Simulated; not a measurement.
# YCu: pressure up to the limit of the methods, part 2 of 2

Aim: compress YCu step by step, far beyond the usual range, and follow pressure and electronic structure. The runs shown use LAPW and crystal datasets. Companion runs by PAW are cited. Its runs: the reference run (LAPW); volume scaled by 1 (crystal datasets); volume scaled by 0.75 (LAPW); volume scaled by 0.55 (LAPW); volume scaled by 0.4 (LAPW and crystal datasets).

DFT PBE; a cell built from a prototype. «Crystal datasets» are all-electron PAW datasets made for this crystal. The steps go on from the part before.

### Step 4. Volume scaled by 0.75, LAPW

The input, input.yaml:

```yaml
crystal:
  lattice:
    - [3.1419063438, 0.0, 0.0]
    - [0.0, 3.1419063438, 0.0]
    - [0.0, 0.0, 3.1419063438]
  atoms:
    - { symbol: "Y", position: [0.0, 0.0, 0.0] }
    - { symbol: Cu, position: [0.5, 0.5, 0.5] }
kpoints:
  mp_grid: { grid: [10, 10, 10] }
  band_path:
    path:
      - [0.0, 0.0, 0.0]
      - [0.0, 0.5, 0.0]
      - [0.5, 0.5, 0.0]
      - [0.0, 0.0, 0.0]
      - [0.5, 0.5, 0.5]
      - [0.0, 0.5, 0.0]
      - [0.5, 0.5, 0.5]
      - [0.5, 0.5, 0.0]
    npoints: 6
scf:
  occupations: { method: fermi_dirac, width: 0.05 }
hamiltonian:
  xc: pbe
  pseudopotentials: { kind: all_electron, lapw: { basis_error: 0.001 } }
output:
  forces: true
  stress: true
  eigenvalues: true
  populations: true
```

Run with:

```sh
$ dft run input.yaml --threads 1 --pin off --max-ram 2048MiB --backend cpu --events-out ev --progress --plain --runs-dir out
```

Output, cut to the lines that bear on the results:

```text
Y: projections on atomic orbitals take those of the free atom 1s2 2s2 2p6 3s2 3p6 3d10 4s2 4p6 4d1 5s2, of charge +0.00 (hamiltonian.pseudopotentials.projection_atoms)
Cu: projections on atomic orbitals take those of the free atom 1s2 2s2 2p6 3s2 3p6 3d10 4s1, of charge +0.00 (hamiltonian.pseudopotentials.projection_atoms)
LAPW: plane waves up to 7.928 Å⁻¹, error target 1.0e-3 eV per atom; small_component_spin mean_spin; Cu in spheres of 1.395 Å, 19 of its electrons in bands, Dirac shells []; Y in spheres of 1.326 Å, 29 of its electrons in bands, Dirac shells []
[...]
Pseudopotentials: kind: all_electron
Pseudopotential: Y, LAPW, valence charge 29, Koelling and Harmon's equation, gaussian nucleus
Pseudopotential: Cu, LAPW, valence charge 19, Koelling and Harmon's equation, gaussian nucleus
Functional definition: PBE
[...]
Crystal: 2 atoms, lattice volume = 31.016 Å³
[...]
SCF iter  12: F=-137153.022382 eV  HF=-137153.022382 eV  |F-HF|=2.12e-8  |Δ(HF+E_count)|=   1.97e-7  Δρ=4.21e-6  dr2=7.49e-9  ethr=2.18e-10  ⟨swp⟩=2.0  Hψ=4894  notcnv=0
[...]
NSCF: frozen V_eff on 43 k-points
SCF converged after 12 iterations
Free energy (F): -137153.022382 eV
[...]
E sigma→0 (E₀):  -137153.014642 eV
Entropy (-TS):   -0.015480 eV (-7.740 meV/atom)
Fermi energy:    18.846930 eV
[...]
--- Forces (eV/Å), atoms counted from 1 ---
  atom   1  Y     -0.00000000     0.00000000     0.00000000
  atom   2  Cu     0.00000000     0.00000000     0.00000000
[...]
--- Stress (GPa, compression-positive) ---
       40.261609       0.000000       0.000000
        0.000000      40.261609       0.000000
        0.000000       0.000000      40.261609
  P = ⅓ Tr σ = 40.2616 GPa (402.616 kbar)
--- Band table (eV; the first three rows and the last of 56) ---
[...]
--- Löwdin populations: 2 sites ---
  site symbol       q [e]
     0      Y     39.4231
     1     Cu     28.4405
  spilling = 0.002006 (of n_electrons = 68.000000)
```

Run time: 9.9 s. Hardware: 1 thread of Intel Xeon 6975P-C (Granite Rapids), shared host; peak memory 0.37 GiB.

This run gives: pressure 40.26 GPa; no gap.

### Step 5. Volume scaled by 0.55, LAPW

Edit input.yaml of step 4 so:

```diff
@@ -2,5 +2,5 @@
   lattice:
-    - [3.1419063438, 0.0, 0.0]
-    - [0.0, 3.1419063438, 0.0]
-    - [0.0, 0.0, 3.1419063438]
+    - [2.8333074952, 0.0, 0.0]
+    - [0.0, 2.8333074952, 0.0]
+    - [0.0, 0.0, 2.8333074952]
   atoms:
```

Run with:

```sh
$ dft run input.yaml --threads 1 --pin off --max-ram 2048MiB --backend cpu --events-out ev --progress --plain --runs-dir out
```

Output, cut to the lines that bear on the results:

```text
Y: projections on atomic orbitals take those of the free atom 1s2 2s2 2p6 3s2 3p6 3d10 4s2 4p6 4d1 5s2, of charge +0.00 (hamiltonian.pseudopotentials.projection_atoms)
Cu: projections on atomic orbitals take those of the free atom 1s2 2s2 2p6 3s2 3p6 3d10 4s1, of charge +0.00 (hamiltonian.pseudopotentials.projection_atoms)
LAPW: plane waves up to 8.842 Å⁻¹, error target 1.0e-3 eV per atom; small_component_spin mean_spin; Cu in spheres of 1.272 Å, 19 of its electrons in bands, Dirac shells []; Y in spheres of 1.182 Å, 29 of its electrons in bands, Dirac shells []
[...]
[... 4 set-up lines as earlier in the session ...]
[...]
Crystal: 2 atoms, lattice volume = 22.745 Å³
[...]
SCF iter  10: F=-137148.773767 eV  HF=-137148.773767 eV  |F-HF|=7.77e-8  |Δ(HF+E_count)|=   2.86e-7  Δρ=6.36e-6  dr2=1.26e-8  ethr=5.59e-10  ⟨swp⟩=2.0  Hψ=4581  notcnv=0
[...]
NSCF: frozen V_eff on 43 k-points
SCF converged after 10 iterations
Free energy (F): -137148.773767 eV
[...]
E sigma→0 (E₀):  -137148.768063 eV
Entropy (-TS):   -0.011407 eV (-5.703 meV/atom)
Fermi energy:    26.381524 eV
[...]
--- Forces (eV/Å), atoms counted from 1 ---
  atom   1  Y     -0.00000000     0.00000000     0.00000000
  atom   2  Cu     0.00000000    -0.00000000     0.00000000
[...]
--- Stress (GPa, compression-positive) ---
      145.678890       0.000000       0.000000
        0.000000     145.678890       0.000000
        0.000000       0.000000     145.678890
  P = ⅓ Tr σ = 145.6789 GPa (1456.789 kbar)
--- Band table (eV; the first three rows and the last of 56) ---
[...]
--- Löwdin populations: 2 sites ---
  site symbol       q [e]
     0      Y     39.7139
     1     Cu     28.1870
  spilling = 0.001457 (of n_electrons = 68.000000)
```

Run time: 9.3 s. Hardware: 1 thread of Intel Xeon 6975P-C (Granite Rapids), shared host; peak memory 0.38 GiB.

Read from it: pressure 145.68 GPa; no gap.

### Step 6. Volume scaled by 0.4, LAPW

Edit input.yaml of step 5 so:

```diff
@@ -2,5 +2,5 @@
   lattice:
-    - [2.8333074952, 0.0, 0.0]
-    - [0.0, 2.8333074952, 0.0]
-    - [0.0, 0.0, 2.8333074952]
+    - [2.5479612045, 0.0, 0.0]
+    - [0.0, 2.5479612045, 0.0]
+    - [0.0, 0.0, 2.5479612045]
   atoms:
```

Run with:

```sh
$ dft run input.yaml --threads 1 --pin off --max-ram 2048MiB --backend cpu --events-out ev --progress --plain --runs-dir out
```

Output, cut to the lines that bear on the results:

```text
Y: projections on atomic orbitals take those of the free atom 1s2 2s2 2p6 3s2 3p6 3d10 4s2 4p6 4d1 5s2, of charge +0.00 (hamiltonian.pseudopotentials.projection_atoms)
Cu: projections on atomic orbitals take those of the free atom 1s2 2s2 2p6 3s2 3p6 3d10 4s1, of charge +0.00 (hamiltonian.pseudopotentials.projection_atoms)
LAPW: plane waves up to 10.006 Å⁻¹, error target 1.0e-3 eV per atom; small_component_spin mean_spin; Cu in spheres of 1.144 Å, 19 of its electrons in bands, Dirac shells []; Y in spheres of 1.063 Å, 29 of its electrons in bands, Dirac shells []
[...]
[... 4 set-up lines as earlier in the session ...]
[...]
Crystal: 2 atoms, lattice volume = 16.542 Å³
[...]
SCF iter   9: F=-137139.003171 eV  HF=-137139.003171 eV  |F-HF|=2.08e-8  |Δ(HF+E_count)|=   2.16e-8  Δρ=5.11e-6  dr2=4.98e-9  ethr=2.77e-11  ⟨swp⟩=2.0  Hψ=4555  notcnv=0
[...]
NSCF: frozen V_eff on 43 k-points
SCF converged after 9 iterations
Free energy (F): -137139.003171 eV
[...]
E sigma→0 (E₀):  -137138.997380 eV
Entropy (-TS):   -0.011581 eV (-5.790 meV/atom)
Fermi energy:    36.816840 eV
[...]
--- Forces (eV/Å), atoms counted from 1 ---
  atom   1  Y     -0.00000000     0.00000000     0.00000000
  atom   2  Cu    -0.00000000    -0.00000000    -0.00000000
[...]
--- Stress (GPa, compression-positive) ---
      411.980842       0.000000       0.000000
        0.000000     411.980842       0.000000
        0.000000       0.000000     411.980842
  P = ⅓ Tr σ = 411.9808 GPa (4119.808 kbar)
--- Band table (eV; the first three rows and the last of 56) ---
[...]
--- Löwdin populations: 2 sites ---
  site symbol       q [e]
     0      Y     39.9739
     1     Cu     27.9324
  spilling = 0.001377 (of n_electrons = 68.000000)
```

It took 11 s on 1 thread of Intel Xeon 6975P-C (Granite Rapids), shared host; peak memory 0.4 GiB.

This run gives: pressure 411.98 GPa; no gap.

At the corners of the path (eV, zero at the Fermi level):

| point | band 21 | band 22 | band 23 | band 24 | band 25 | band 26 | band 27 |
| --- | --- | --- | --- | --- | --- | --- | --- |
| Γ | -6.56 | -6.56 | -6.56 | -0.08 | -0.08 | 10.41 | 10.41 |
| X | -5.89 | -5.89 | -3.58 | -2.59 | 1.56 | 1.56 | 1.68 |
| M | -7.89 | -5.37 | -3.73 | 2.02 | 4.96 | 4.96 | 6.78 |
| Γ | -6.56 | -6.56 | -6.56 | -0.08 | -0.08 | 10.41 | 10.41 |
| R | -5.49 | -5.49 | -5.49 | -5.32 | -5.32 | 5.44 | 14.81 |
| X | -5.89 | -5.89 | -3.58 | -2.59 | 1.56 | 1.56 | 1.68 |
| R | -5.49 | -5.49 | -5.49 | -5.32 | -5.32 | 5.44 | 14.81 |
| M | -7.89 | -5.37 | -3.73 | 2.02 | 4.96 | 4.96 | 6.78 |

### Step 7. Volume scaled by 0.4, crystal datasets

The input, input.yaml:

```yaml
crystal:
  lattice:
    - [2.5479612045, 0.0, 0.0]
    - [0.0, 2.5479612045, 0.0]
    - [0.0, 0.0, 2.5479612045]
  atoms:
    - { symbol: "Y", position: [0.0, 0.0, 0.0] }
    - { symbol: Cu, position: [0.5, 0.5, 0.5] }
kpoints:
  mp_grid: { grid: [10, 10, 10] }
scf:
  occupations: { method: fermi_dirac, width: 0.05 }
hamiltonian:
  xc: pbe
  pseudopotentials: { kind: all_electron, datasets: crystal }
output:
  forces: true
  stress: true
  eigenvalues: true
  efg: { contact_densities: true }
```

Run with:

```sh
$ dft run input.yaml --threads 1 --pin off --max-ram 2048MiB --backend cpu --events-out ev --progress --plain --runs-dir out
```

Output, cut to the lines that bear on the results:

```text
[...]
band count auto-derived: 17 (N_el = 22.0; filled up to band 11; 15 by the electrons, moments and atoms)
Y: output.efg is read without spin–orbit coupling, which moves field gradients at and beside such atoms by some per cent and up to a factor of two; PAW files take it under magnetization.noncollinear and magnetization.spin_orbit
[...]
[... 1 set-up line as earlier in the session ...]
Pseudopotential: Y, paw, valence charge 11, recommended cutoff 400 eV (normal), Koelling and Harmon's equation, gaussian nucleus
Pseudopotential: Cu, paw, valence charge 19, recommended cutoff 400 eV (normal), Koelling and Harmon's equation, gaussian nucleus
[... 1 set-up line as earlier in the session ...]
[...]
Crystal: 2 atoms, lattice volume = 16.542 Å³
Basis set: ecut = 400 eV, 305 PW (Γ), exchange–correlation on 36×36×36 points (8 copies of the dense FFT grid, shifted against one another)
[...]
  atom   2  Cu     0.00000000     0.00000000    -0.00000000
[...]
--- Stress (GPa, compression-positive) ---
      411.979372       0.000000       0.000000
        0.000000     411.979372       0.000000
        0.000000       0.000000     411.979372
  P = ⅓ Tr σ = 411.9794 GPa (4119.794 kbar)
  It holds what live shells' own plane waves past their cutoff add
--- PAW observables at the nuclei: V_zz in 10²¹ V/m², potentials from the cell's mean, atoms counted from 1 ---
  atom   1  Y  V_zz =    -0.000000   η = 0.0000   by run symmetry: forbidden
            electrostatic potential = -5742.937521 V   contact ρ = 443998.791633 e/Å³
  atom   2  Cu V_zz =    -0.000000   η = 0.0000   by run symmetry: forbidden
            electrostatic potential = -3779.497355 V   contact ρ = 147689.926187 e/Å³
--- Band table (eV; the first three rows and the last of 56) ---
  k-point 0: bands = ["-6.6822", "15.8054", "15.8054", "15.8054", "26.5699", "26.5699", "29.5624", "30.2570", "30.2570", "30.2570", "36.7327", "36.7327", "47.2310", "47.2310", "47.2310"]
[...]
```

Run time: 6.3 s. Hardware: 1 thread of Intel Xeon 6975P-C (Granite Rapids), shared host; peak memory 0.56 GiB.

Result: pressure 411.98 GPa; no gap.

### Step 8. All runs together

The PAW rows are taken from companion runs at the same settings.

| method | volume over the first | volume (Å³/atom) | pressure (GPa) | SCF cycles, all passes |
| --- | --- | --- | --- | --- |
| LAPW | 1 | 20.677 | 1.64 | 12 |
| LAPW | 0.75 | 15.508 | 40.26 | 12 |
| LAPW | 0.55 | 11.372 | 145.68 | 10 |
| LAPW | 0.4 | 8.271 | 411.98 | 9 |
| PAW | 1 | 20.677 | 1.64 | 6 |
| PAW | 0.75 | 15.508 | 40.28 | 6 |
| PAW | 0.55 | 11.372 | 145.70 | 6 |
| PAW | 0.4 | 8.271 | 411.84 | 7 |
| crystal datasets | 1 | 20.677 | 1.64 | 12 |
| crystal datasets | 0.4 | 8.271 | 411.98 | 10 |

### Step 9. Outcome

What follows sums up all 2 parts.

| quantity | value |
| --- | --- |
| LAPW pressure at 0.4 of the volume | 412.0 GPa |
| PAW pressure at 0.4 of the volume | 411.8 GPa |
| crystal datasets pressure at 0.4 of the volume | 412.0 GPa |
| fitted bulk modulus at zero pressure (LAPW) | 70 GPa |
| its pressure derivative | 3.91 |

**Reading.** By LAPW the pressure climbs to 412 GPa at 0.4 of the first volume. One third-order Birch-Murnaghan curve follows these points (B₀ = 70 GPa, B′ = 3.91, misfit at most 0.63 GPa). A fit over so wide a range leans to the high pressures, so B₀ can be off by several per cent. Where LAPW's pressure is over 3 GPa, PAW's departs from it by at most 0.1 %, at 0.75 of the volume. The ions are at rest, and the electrons smeared by 0.05 eV.
